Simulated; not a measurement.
**ZrO2: freezing in a mode**

This session takes ZrO2 and sets out to trace the energy along mode 7.

The COD entry's cell or inner coordinates are ideal or old and differ from later refinements, so a difference from it is no clean test against experiment.

Computed with an electronic-structure code (DFT PBE, scalar-relativistic, plane waves, PAW, unless a step's input says otherwise).

## Step 1: Starting point

Symmetry: Fm-3m, No. 225, cubic system. The conventional cell has a = 5.070 Å, b = 5.070 Å, c = 5.070 Å, α = 90.00°, β = 90.00°, γ = 90.00°. Around Zr (site symmetry m-3m) lie 8 O at 2.20 Å. O (site symmetry -43m) has 4 Zr at 2.20 Å in its first shell of neighbours.

Coordinates:

```cif
data_structure
_symmetry_space_group_name_H-M 'Fm-3m'
_symmetry_Int_Tables_number 225
_cell_length_a 5.0700
_cell_length_b 5.0700
_cell_length_c 5.0700
_cell_angle_alpha 90.000
_cell_angle_beta 90.000
_cell_angle_gamma 90.000
_cell_volume 130.32
loop_
_atom_site_label
_atom_site_type_symbol
_atom_site_symmetry_multiplicity
_atom_site_Wyckoff_symbol
_atom_site_fract_x
_atom_site_fract_y
_atom_site_fract_z
_atom_site_occupancy
Zr1 Zr 4 a 0.00000 0.00000 0.00000 1
O1 O 8 c 0.25000 0.75000 0.75000 1
```

The cell is taken as given, not relaxed at this level.

## Step 2: The reference cell

Reference values: F = -5323.8017 eV; pressure 6.76 GPa; largest force 0.000 eV/Å; gap on the mesh 3.39 eV. It was computed beforehand with the settings of the runs below.

## Step 3: Next: freezing in a mode

Mode 7 of the phonon run on this cell, counted from the lowest, is frozen in: each atom moves by x times its row below, so x is the largest displacement.

```
atom     ux      uy     uz
 Zr1  0.000   0.000  0.000
  O2  0.000  -1.000  0.000
  O3  0.000   1.000  0.000
```

## Step 4: At x = -0.300 Å

File input.yaml:

```yaml
crystal:
  lattice:
    - [0.0, 2.535, 2.535]
    - [2.535, 0.0, 2.535]
    - [2.535, 2.535, 0.0]
  atoms:
    - { symbol: Zr, position: [0.0, 0.0, 0.0] }
    - { symbol: O, position: [0.3091715976, 0.1908284024, 0.3091715976] }
    - { symbol: O, position: [0.6908284024, 0.8091715976, 0.6908284024] }
basis:
  ecutwfc: 420
kpoints:
  mp_grid: { grid: [8, 8, 8] }
hamiltonian:
  xc: pbe
scf:
  occupations: { method: gaussian, width: 0.05 }
output:
  forces: true
  stress: true
  eigenvalues: true
```

On the command line:

```sh
dft run input.yaml --threads 2 --pin off --max-ram 5120MiB --backend cpu --events-out ev --progress --plain --runs-dir out
```

Output, shortened:

```text
Warning: RAYON_NUM_THREADS=2 ignored (pool sized by the plan → 2); use --threads N
[...]
Pseudopotentials: kind: paw
Pseudopotential: Zr, paw, valence charge 12, recommended cutoff 420 eV (normal), Zr.paw
Pseudopotential: O, paw, valence charge 6, recommended cutoff 420 eV (normal), O.paw
Functional definition: PBE
[...]
Crystal: 3 atoms, lattice volume = 32.581 Å³
Basis set: ecut = 420 eV, 609 PW (Γ), exchange–correlation on 48×48×48 points (8 copies of the dense FFT grid, shifted against one another)
Bands: 16, of which v1, the nominal top of the filled ones, is band 12 counted from 1 (11 counted from 0)
Symmetry: 8 space group operations
Space group: Immm (ITA 71), of the structure as read, at distance tolerance 3.2e-5 Å
k-points: 95 of 512
[...]
SCF iter   1: F=—  HF=-5321.744347 eV  |F-HF|=—  |Δ(HF+E_count)|=         —  Δρ=6.08e-3  dr2=7.26e-3  ethr=1.77e-3  ⟨swp⟩=5.6  Hψ=7302  notcnv=0
[...]
SCF iter   6: F=-5321.743280 eV  HF=-5321.743280 eV  |F-HF|=2.75e-9  |Δ(HF+E_count)|=   8.13e-7  Δρ=3.58e-6  dr2=1.81e-9  ethr=4.17e-10  ⟨swp⟩=5.3  Hψ=6868  notcnv=0
[...]
SCF converged after 6 iterations
Free energy (F): -5321.743280 eV
[...]
E sigma→0 (E₀):  -5321.743280 eV
Fermi energy:    14.283014 eV
[...]
--- Forces (eV/Å), atoms counted from 1 ---
  atom   1  Zr    -0.00000000     0.00000000     0.00000000
  atom   2  O      0.00000000    -7.93769057     0.00000000
  atom   3  O     -0.00000000     7.93769057    -0.00000000
[...]
--- Stress (GPa, compression-positive) ---
       17.670602       0.000000     -27.223896
        0.000000      49.653195      -0.000000
      -27.223896       0.000000      17.670602
  P = ⅓ Tr σ = 28.3315 GPa (283.315 kbar)
--- Band table (eV; the first three rows and the last of 95) ---
  k-point 0: bands = ["-35.4818", "-13.4787", "-13.3661", "-13.3236", "-6.4364", "-2.8698", "6.3478", "6.6849", "8.0589", "10.8712", "11.9220", "13.1982", "15.5835", "15.7508", "18.1125", "20.3461"]
[...]
```

Wall time 0.6 s (2 threads of AMD EPYC 9R45 (Zen 5), shared host); peak memory 0.39 GiB.

## Step 5: Point x = 0.225 Å

Changes to input.yaml since step 4:

```diff
@@ -7,4 +7,4 @@
     - { symbol: Zr, position: [0.0, 0.0, 0.0] }
-    - { symbol: O, position: [0.3091715976, 0.1908284024, 0.3091715976] }
-    - { symbol: O, position: [0.6908284024, 0.8091715976, 0.6908284024] }
+    - { symbol: O, position: [0.2056213018, 0.2943786982, 0.2056213018] }
+    - { symbol: O, position: [0.7943786982, 0.7056213018, 0.7943786982] }
 basis:
```

On the command line:

```sh
dft run input.yaml --threads 2 --pin off --max-ram 5120MiB --backend cpu --events-out ev --progress --plain --runs-dir out
```

Output, shortened:

```text
Warning: RAYON_NUM_THREADS=2 ignored (pool sized by the plan → 2); use --threads N
[...]
Pseudopotentials: kind: paw
Pseudopotential: Zr, paw, valence charge 12, recommended cutoff 420 eV (normal), Zr.paw
Pseudopotential: O, paw, valence charge 6, recommended cutoff 420 eV (normal), O.paw
Functional definition: PBE
[...]
Crystal: 3 atoms, lattice volume = 32.581 Å³
Basis set: ecut = 420 eV, 609 PW (Γ), exchange–correlation on 48×48×48 points (8 copies of the dense FFT grid, shifted against one another)
Bands: 16, of which v1, the nominal top of the filled ones, is band 12 counted from 1 (11 counted from 0)
Symmetry: 8 space group operations
Space group: Immm (ITA 71), of the structure as read, at distance tolerance 3.2e-5 Å
k-points: 95 of 512
[...]
SCF iter   1: F=—  HF=-5322.724247 eV  |F-HF|=—  |Δ(HF+E_count)|=         —  Δρ=4.10e-3  dr2=3.62e-3  ethr=1.77e-3  ⟨swp⟩=5.5  Hψ=7112  notcnv=0
[...]
SCF iter   6: F=-5322.723987 eV  HF=-5322.723987 eV  |F-HF|=3.81e-9  |Δ(HF+E_count)|=   3.89e-7  Δρ=3.66e-6  dr2=1.52e-9  ethr=4.17e-10  ⟨swp⟩=5.0  Hψ=6584  notcnv=0
[...]
SCF converged after 6 iterations
Free energy (F): -5322.723987 eV
[...]
E sigma→0 (E₀):  -5322.723987 eV
Fermi energy:    14.169188 eV
[...]
--- Forces (eV/Å), atoms counted from 1 ---
  atom   1  Zr    -0.00000000     0.00000000    -0.00000000
  atom   2  O     -0.00000000     5.25135321    -0.00000000
  atom   3  O      0.00000000    -5.25135321     0.00000000
[...]
--- Stress (GPa, compression-positive) ---
       12.408491      -0.000000      18.719823
       -0.000000      30.472867       0.000000
       18.719823       0.000000      12.408491
  P = ⅓ Tr σ = 18.4299 GPa (184.299 kbar)
--- Band table (eV; the first three rows and the last of 95) ---
  k-point 0: bands = ["-35.5722", "-13.4803", "-13.4332", "-13.4118", "-6.1572", "-3.0635", "6.6539", "6.7091", "7.7471", "11.2187", "11.9692", "12.5685", "15.6585", "15.7438", "18.3625", "20.6485"]
[...]
```

It took 0.6 s on 2 threads of AMD EPYC 9R45 (Zen 5), shared host; peak memory 0.4 GiB.

## Step 6: x = -0.150 Å

Changes to input.yaml since step 5:

```diff
@@ -7,4 +7,4 @@
     - { symbol: Zr, position: [0.0, 0.0, 0.0] }
-    - { symbol: O, position: [0.2056213018, 0.2943786982, 0.2056213018] }
-    - { symbol: O, position: [0.7943786982, 0.7056213018, 0.7943786982] }
+    - { symbol: O, position: [0.2795857988, 0.2204142012, 0.2795857988] }
+    - { symbol: O, position: [0.7204142012, 0.7795857988, 0.7204142012] }
 basis:
```

On the command line:

```sh
dft run input.yaml --threads 2 --pin off --max-ram 5120MiB --backend cpu --events-out ev --progress --plain --runs-dir out
```

Output, shortened:

```text
Warning: RAYON_NUM_THREADS=2 ignored (pool sized by the plan → 2); use --threads N
[...]
Pseudopotentials: kind: paw
Pseudopotential: Zr, paw, valence charge 12, recommended cutoff 420 eV (normal), Zr.paw
Pseudopotential: O, paw, valence charge 6, recommended cutoff 420 eV (normal), O.paw
Functional definition: PBE
[...]
Crystal: 3 atoms, lattice volume = 32.581 Å³
Basis set: ecut = 420 eV, 609 PW (Γ), exchange–correlation on 48×48×48 points (8 copies of the dense FFT grid, shifted against one another)
Bands: 16, of which v1, the nominal top of the filled ones, is band 12 counted from 1 (11 counted from 0)
Symmetry: 8 space group operations
Space group: Immm (ITA 71), of the structure as read, at distance tolerance 3.2e-5 Å
k-points: 95 of 512
[...]
SCF iter   1: F=—  HF=-5323.348623 eV  |F-HF|=—  |Δ(HF+E_count)|=         —  Δρ=3.02e-3  dr2=2.04e-3  ethr=1.77e-3  ⟨swp⟩=5.6  Hψ=7066  notcnv=0
[...]
SCF iter   6: F=-5323.348529 eV  HF=-5323.348529 eV  |F-HF|=4.44e-9  |Δ(HF+E_count)|=   1.98e-7  Δρ=3.75e-6  dr2=1.17e-9  ethr=2.01e-10  ⟨swp⟩=2.6  Hψ=5695  notcnv=0
[...]
SCF converged after 6 iterations
Free energy (F): -5323.348529 eV
[...]
E sigma→0 (E₀):  -5323.348529 eV
Fermi energy:    14.143491 eV
[...]
--- Forces (eV/Å), atoms counted from 1 ---
  atom   1  Zr    -0.00000000     0.00000000    -0.00000000
  atom   2  O      0.00000000    -3.15987183     0.00000000
  atom   3  O      0.00000000     3.15987183     0.00000000
[...]
--- Stress (GPa, compression-positive) ---
        9.098660      -0.000000     -11.662301
       -0.000000      17.167470       0.000000
      -11.662301       0.000000       9.098660
  P = ⅓ Tr σ = 11.7883 GPa (117.883 kbar)
--- Band table (eV; the first three rows and the last of 95) ---
  k-point 0: bands = ["-35.6322", "-13.4880", "-13.4727", "-13.4640", "-6.0061", "-3.1999", "6.7784", "6.8712", "7.4733", "11.4767", "11.9578", "12.1395", "15.7061", "15.7406", "18.6496", "21.0038"]
[...]
```

Wall time 0.6 s (2 threads of AMD EPYC 9R45 (Zen 5), shared host); peak memory 0.4 GiB.

## Step 7: At x = 0.075 Å

Changes to input.yaml since step 6:

```diff
@@ -7,4 +7,4 @@
     - { symbol: Zr, position: [0.0, 0.0, 0.0] }
-    - { symbol: O, position: [0.2795857988, 0.2204142012, 0.2795857988] }
-    - { symbol: O, position: [0.7204142012, 0.7795857988, 0.7204142012] }
+    - { symbol: O, position: [0.2352071006, 0.2647928994, 0.2352071006] }
+    - { symbol: O, position: [0.7647928994, 0.7352071006, 0.7647928994] }
 basis:
```

On the command line:

```sh
dft run input.yaml --threads 2 --pin off --max-ram 5120MiB --backend cpu --events-out ev --progress --plain --runs-dir out
```

Output, shortened:

```text
[...]
SCF converged after 6 iterations
Free energy (F): -5323.692313 eV
[...]
E sigma→0 (E₀):  -5323.692313 eV
Fermi energy:    14.067455 eV
[...]
--- Forces (eV/Å), atoms counted from 1 ---
  atom   1  Zr    -0.00000000     0.00000000    -0.00000000
  atom   2  O      0.00000000     1.47551895     0.00000000
  atom   3  O     -0.00000000    -1.47551895     0.00000000
[...]
--- Stress (GPa, compression-positive) ---
        7.314957       0.000000       5.578695
        0.000000       9.341345       0.000000
        5.578695       0.000000       7.314957
  P = ⅓ Tr σ = 7.9904 GPa (79.904 kbar)
--- Band table (eV; the first three rows and the last of 95) ---
  k-point 0: bands = ["-35.6673", "-13.4968", "-13.4935", "-13.4911", "-5.9314", "-3.2789", "6.8918", "7.0022", "7.2398", "11.6699", "11.8912", "11.9045", "15.7308", "15.7389", "18.9056", "21.4076"]
[...]
```

Run time: 0.56 s. Hardware: 2 threads of AMD EPYC 9R45 (Zen 5), shared host; peak memory 0.4 GiB.

## Step 8: At x = 0.263 Å

Changes to input.yaml since step 7:

```diff
@@ -7,4 +7,4 @@
     - { symbol: Zr, position: [0.0, 0.0, 0.0] }
-    - { symbol: O, position: [0.2352071006, 0.2647928994, 0.2352071006] }
-    - { symbol: O, position: [0.7647928994, 0.7352071006, 0.7647928994] }
+    - { symbol: O, position: [0.1982248521, 0.3017751479, 0.1982248521] }
+    - { symbol: O, position: [0.8017751479, 0.6982248521, 0.8017751479] }
 basis:
```

On the command line:

```sh
dft run input.yaml --threads 2 --pin off --max-ram 5120MiB --backend cpu --events-out ev --progress --plain --runs-dir out
```

Output, shortened:

```text
Warning: RAYON_NUM_THREADS=2 ignored (pool sized by the plan → 2); use --threads N
[...]
Pseudopotentials: kind: paw
Pseudopotential: Zr, paw, valence charge 12, recommended cutoff 420 eV (normal), Zr.paw
Pseudopotential: O, paw, valence charge 6, recommended cutoff 420 eV (normal), O.paw
Functional definition: PBE
[...]
Crystal: 3 atoms, lattice volume = 32.581 Å³
Basis set: ecut = 420 eV, 609 PW (Γ), exchange–correlation on 48×48×48 points (8 copies of the dense FFT grid, shifted against one another)
Bands: 16, of which v1, the nominal top of the filled ones, is band 12 counted from 1 (11 counted from 0)
Symmetry: 8 space group operations
Space group: Immm (ITA 71), of the structure as read, at distance tolerance 3.2e-5 Å
k-points: 95 of 512
[...]
SCF iter   1: F=—  HF=-5322.284565 eV  |F-HF|=—  |Δ(HF+E_count)|=         —  Δρ=4.95e-3  dr2=4.99e-3  ethr=1.77e-3  ⟨swp⟩=5.6  Hψ=7221  notcnv=0
[...]
SCF iter   6: F=-5322.283950 eV  HF=-5322.283950 eV  |F-HF|=2.47e-9  |Δ(HF+E_count)|=   5.55e-7  Δρ=3.51e-6  dr2=1.90e-9  ethr=4.17e-10  ⟨swp⟩=5.0  Hψ=6784  notcnv=0
[...]
SCF converged after 6 iterations
Free energy (F): -5322.283950 eV
[...]
E sigma→0 (E₀):  -5322.283950 eV
Fermi energy:    14.213277 eV
[...]
--- Forces (eV/Å), atoms counted from 1 ---
  atom   1  Zr    -0.00000000     0.00000000    -0.00000000
  atom   2  O      0.00000000     6.50970382     0.00000000
  atom   3  O      0.00000000    -6.50970382    -0.00000000
[...]
--- Stress (GPa, compression-positive) ---
       14.762724      -0.000000      22.758239
       -0.000000      39.306056       0.000000
       22.758239       0.000000      14.762724
  P = ⅓ Tr σ = 22.9438 GPa (229.438 kbar)
--- Band table (eV; the first three rows and the last of 95) ---
  k-point 0: bands = ["-35.5314", "-13.4784", "-13.4039", "-13.3733", "-6.2760", "-2.9734", "6.5125", "6.6915", "7.8986", "11.0586", "11.9550", "12.8569", "15.6245", "15.7466", "18.2307", "20.4905"]
[...]
```

Run time: 0.57 s. Hardware: 2 threads of AMD EPYC 9R45 (Zen 5), shared host; peak memory 0.4 GiB.

## Step 9: At x = 0.188 Å

Changes to input.yaml since step 8:

```diff
@@ -7,4 +7,4 @@
     - { symbol: Zr, position: [0.0, 0.0, 0.0] }
-    - { symbol: O, position: [0.1982248521, 0.3017751479, 0.1982248521] }
-    - { symbol: O, position: [0.8017751479, 0.6982248521, 0.8017751479] }
+    - { symbol: O, position: [0.2130177515, 0.2869822485, 0.2130177515] }
+    - { symbol: O, position: [0.7869822485, 0.7130177515, 0.7869822485] }
 basis:
```

On the command line:

```sh
dft run input.yaml --threads 2 --pin off --max-ram 5120MiB --backend cpu --events-out ev --progress --plain --runs-dir out
```

Output, shortened:

```text
[...]
SCF converged after 6 iterations
Free energy (F): -5323.075398 eV
[...]
E sigma→0 (E₀):  -5323.075398 eV
Fermi energy:    14.147023 eV
[...]
--- Forces (eV/Å), atoms counted from 1 ---
  atom   1  Zr    -0.00000000     0.00000000    -0.00000000
  atom   2  O      0.00000000     4.14259005     0.00000000
  atom   3  O     -0.00000000    -4.14259005     0.00000000
[...]
--- Stress (GPa, compression-positive) ---
       10.539202      -0.000000      15.040943
        0.000000      23.112154       0.000000
       15.040943       0.000000      10.539202
  P = ⅓ Tr σ = 14.7302 GPa (147.302 kbar)
--- Band table (eV; the first three rows and the last of 95) ---
  k-point 0: bands = ["-35.6055", "-13.4836", "-13.4557", "-13.4415", "-6.0697", "-3.1391", "6.7381", "6.7733", "7.6052", "11.3569", "11.9693", "12.3303", "15.6856", "15.7419", "18.5044", "20.8198"]
[...]
```

Run time: 0.61 s. Hardware: 2 threads of AMD EPYC 9R45 (Zen 5), shared host; peak memory 0.4 GiB.

## Step 10: At x = 0.113 Å

File input.yaml:

```yaml
crystal:
  lattice:
    - [0.0, 2.535, 2.535]
    - [2.535, 0.0, 2.535]
    - [2.535, 2.535, 0.0]
  atoms:
    - { symbol: Zr, position: [0.0, 0.0, 0.0] }
    - { symbol: O, position: [0.2278106509, 0.2721893491, 0.2278106509] }
    - { symbol: O, position: [0.7721893491, 0.7278106509, 0.7721893491] }
basis:
  ecutwfc: 420
kpoints:
  mp_grid: { grid: [8, 8, 8] }
hamiltonian:
  xc: pbe
scf:
  occupations: { method: gaussian, width: 0.05 }
output:
  forces: true
  stress: true
  eigenvalues: true
  write_density: true
  write_potential: true
  elf: true
  volumetric_format: npy
```

On the command line:

```sh
dft run input.yaml --threads 2 --pin off --max-ram 5120MiB --backend cpu --events-out ev --progress --plain --runs-dir out
```

Output, shortened:

```text
Warning: RAYON_NUM_THREADS=2 ignored (pool sized by the plan → 2); use --threads N
[...]
Pseudopotentials: kind: paw
Pseudopotential: Zr, paw, valence charge 12, recommended cutoff 420 eV (normal), Zr.paw
Pseudopotential: O, paw, valence charge 6, recommended cutoff 420 eV (normal), O.paw
Functional definition: PBE
[...]
Crystal: 3 atoms, lattice volume = 32.581 Å³
Basis set: ecut = 420 eV, 609 PW (Γ), exchange–correlation on 48×48×48 points (8 copies of the dense FFT grid, shifted against one another)
Bands: 16, of which v1, the nominal top of the filled ones, is band 12 counted from 1 (11 counted from 0)
Symmetry: 8 space group operations
Space group: Immm (ITA 71), of the structure as read, at distance tolerance 3.2e-5 Å
k-points: 95 of 512
[...]
SCF iter   1: F=—  HF=-5323.552104 eV  |F-HF|=—  |Δ(HF+E_count)|=         —  Δρ=2.67e-3  dr2=1.57e-3  ethr=1.77e-3  ⟨swp⟩=5.7  Hψ=7152  notcnv=0
[...]
SCF iter   6: F=-5323.551926 eV  HF=-5323.551926 eV  |F-HF|=3.84e-9  |Δ(HF+E_count)|=   1.33e-7  Δρ=3.61e-6  dr2=9.28e-10  ethr=1.24e-10  ⟨swp⟩=5.5  Hψ=8963  notcnv=0
[...]
SCF converged after 6 iterations
Free energy (F): -5323.551926 eV
[...]
E sigma→0 (E₀):  -5323.551926 eV
Fermi energy:    14.100118 eV
[...]
--- Forces (eV/Å), atoms counted from 1 ---
  atom   1  Zr    -0.00000000     0.00000000    -0.00000000
  atom   2  O      0.00000000     2.27897106     0.00000000
  atom   3  O      0.00000000    -2.27897106     0.00000000
[...]
--- Stress (GPa, compression-positive) ---
        8.037971       0.000000       8.527243
       -0.000000      12.588744       0.000000
        8.527243       0.000000       8.037971
  P = ⅓ Tr σ = 9.5549 GPa (95.549 kbar)
--- Band table (eV; the first three rows and the last of 95) ---
  k-point 0: bands = ["-35.6527", "-13.4927", "-13.4851", "-13.4802", "-5.9612", "-3.2463", "6.8298", "6.9475", "7.3515", "11.5805", "11.9361", "11.9938", "15.7209", "15.7396", "18.7880", "21.2000"]
[...]
```

It took 0.75 s on 2 threads of AMD EPYC 9R45 (Zen 5), shared host; peak memory 0.4 GiB.

Axes a, b and c in the maps are those of this run's conventional cell (a, b, c = 3.585, 3.585, 5.070 Å).

Density in a lattice plane of the grid's cell (edges 3.59 and 5.07 Å, at 0.000 of the third edge), which holds Zr and O.

Values in e/Å³, 12 rows by 8 columns:
```
3.98 2.91 0.69 0.36 0.44 0.36 0.69 2.91
1.19 0.72 0.48 1.39 2.76 1.39 0.48 0.72
0.13 0.16 0.57 3.54 7.23 3.54 0.57 0.16
0.05 0.09 0.42 2.55 5.64 2.55 0.42 0.09
0.03 0.05 0.18 0.61 1.12 0.61 0.18 0.05
0.02 0.04 0.09 0.21 0.29 0.21 0.09 0.04
0.03 0.05 0.18 0.61 1.12 0.61 0.18 0.05
0.05 0.09 0.42 2.55 5.64 2.55 0.42 0.09
0.13 0.16 0.57 3.54 7.23 3.54 0.57 0.16
1.19 0.72 0.48 1.39 2.76 1.39 0.48 0.72
3.98 2.91 0.69 0.36 0.44 0.36 0.69 2.91
2.61 3.89 1.01 0.19 0.16 0.19 1.01 3.89
```
Columns run along the first of these edges and rows up along the second, over one cell in 8 and 12 even steps from the bottom left corner. Atoms in the plane (fractional): Zr at (0.00, 0.00), O at (0.50, 0.73), O at (0.50, 0.27).

ELF in the same plane.

Values, 12 rows by 8 columns:
```
0.68 0.81 0.34 0.35 0.56 0.35 0.34 0.81
0.61 0.38 0.29 0.79 0.79 0.79 0.29 0.38
0.04 0.08 0.61 0.77 0.33 0.77 0.61 0.08
0.02 0.12 0.63 0.80 0.61 0.80 0.63 0.12
0.02 0.06 0.34 0.62 0.71 0.62 0.34 0.06
0.01 0.03 0.06 0.09 0.10 0.09 0.06 0.03
0.02 0.06 0.34 0.62 0.71 0.62 0.34 0.06
0.02 0.12 0.63 0.80 0.61 0.80 0.63 0.12
0.04 0.08 0.61 0.77 0.33 0.77 0.61 0.08
0.61 0.38 0.29 0.79 0.79 0.79 0.29 0.38
0.68 0.81 0.34 0.35 0.56 0.35 0.34 0.81
0.00 0.71 0.52 0.08 0.09 0.08 0.52 0.71
```
Columns run along the first of these edges and rows up along the second, over one cell in 8 and 12 even steps from the bottom left corner. Atoms in the plane (fractional): Zr at (0.00, 0.00), O at (0.50, 0.73), O at (0.50, 0.27).

Both are smooth fields of the valence electrons: close to the nuclei they are not physical.

Maxima of ELF outside the ion cores: 0.83 in the shell around O, 0.6 Å from O.

## Step 11: Point x = 0.037 Å

File input.yaml:

```yaml
crystal:
  lattice:
    - [0.0, 2.535, 2.535]
    - [2.535, 0.0, 2.535]
    - [2.535, 2.535, 0.0]
  atoms:
    - { symbol: Zr, position: [0.0, 0.0, 0.0] }
    - { symbol: O, position: [0.2426035503, 0.2573964497, 0.2426035503] }
    - { symbol: O, position: [0.7573964497, 0.7426035503, 0.7573964497] }
basis:
  ecutwfc: 420
kpoints:
  mp_grid: { grid: [8, 8, 8] }
hamiltonian:
  xc: pbe
scf:
  occupations: { method: gaussian, width: 0.05 }
output:
  forces: true
  stress: true
  eigenvalues: true
```

On the command line:

```sh
dft run input.yaml --threads 2 --pin off --max-ram 5120MiB --backend cpu --events-out ev --progress --plain --runs-dir out
```

Output, shortened:

```text
[...]
SCF converged after 6 iterations
Free energy (F): -5323.774566 eV
[...]
E sigma→0 (E₀):  -5323.774566 eV
Fermi energy:    14.048236 eV
[...]
--- Forces (eV/Å), atoms counted from 1 ---
  atom   1  Zr    -0.00000000     0.00000000    -0.00000000
  atom   2  O      0.00000000     0.72449780     0.00000000
  atom   3  O      0.00000000    -0.72449780     0.00000000
[...]
--- Stress (GPa, compression-positive) ---
        6.895945       0.000000       2.757064
        0.000000       7.403022      -0.000000
        2.757064      -0.000000       6.895945
  P = ⅓ Tr σ = 7.0650 GPa (70.650 kbar)
--- Band table (eV; the first three rows and the last of 95) ---
  k-point 0: bands = ["-35.6761", "-13.4995", "-13.4985", "-13.4975", "-5.9143", "-3.2981", "6.9639", "7.0351", "7.1380", "11.7461", "11.8303", "11.8627", "15.7365", "15.7384", "18.9861", "21.6256"]
[...]
```

Wall time 0.56 s (2 threads of AMD EPYC 9R45 (Zen 5), shared host); peak memory 0.4 GiB.

## Step 12: The scan collected

The scan, with free energies counted from the undisturbed cell:

| x (Å) | ΔE (meV/cell) | force along the mode (eV/Å) | pressure (GPa) | gap on the mesh (eV) |
| --- | --- | --- | --- | --- |
| -0.300 | 2058.4 | 15.875 | 28.3 | 1.70 |
| -0.150 | 453.1 | 6.320 | 11.8 | 3.11 |
| 0.000 | 0.0 | 0.000 | 6.8 | 3.39 |
| 0.037 | 27.1 | -1.449 | 7.1 | 3.38 |
| 0.075 | 109.3 | -2.951 | 8.0 | 3.33 |
| 0.113 | 249.7 | -4.558 | 9.6 | 3.24 |
| 0.188 | 726.3 | -8.285 | 14.7 | 2.83 |
| 0.225 | 1077.7 | -10.503 | 18.4 | 2.50 |
| 0.263 | 1517.7 | -13.019 | 22.9 | 2.12 |

Not run, since symmetry makes them alike: 0.300 repeats -0.300, -0.225 repeats 0.225, 0.150 repeats -0.150, -0.075 repeats 0.075. Energy, pressure and gap are the same there.

## Step 13: Outcome

| quantity | value |
| --- | --- |
| harmonic wavenumber of the mode | 571 cm⁻¹ |
| the same from the force at an amplitude of 0.037 Å | 573 cm⁻¹ |

What this shows: The force at the smallest amplitude gives 573 cm⁻¹ against 571 cm⁻¹ from the phonon run, so the curve is close to a parabola there. The undisturbed cell stays the lowest of the sampled points. The gap on the mesh stays between 1.70 and 3.39 eV.
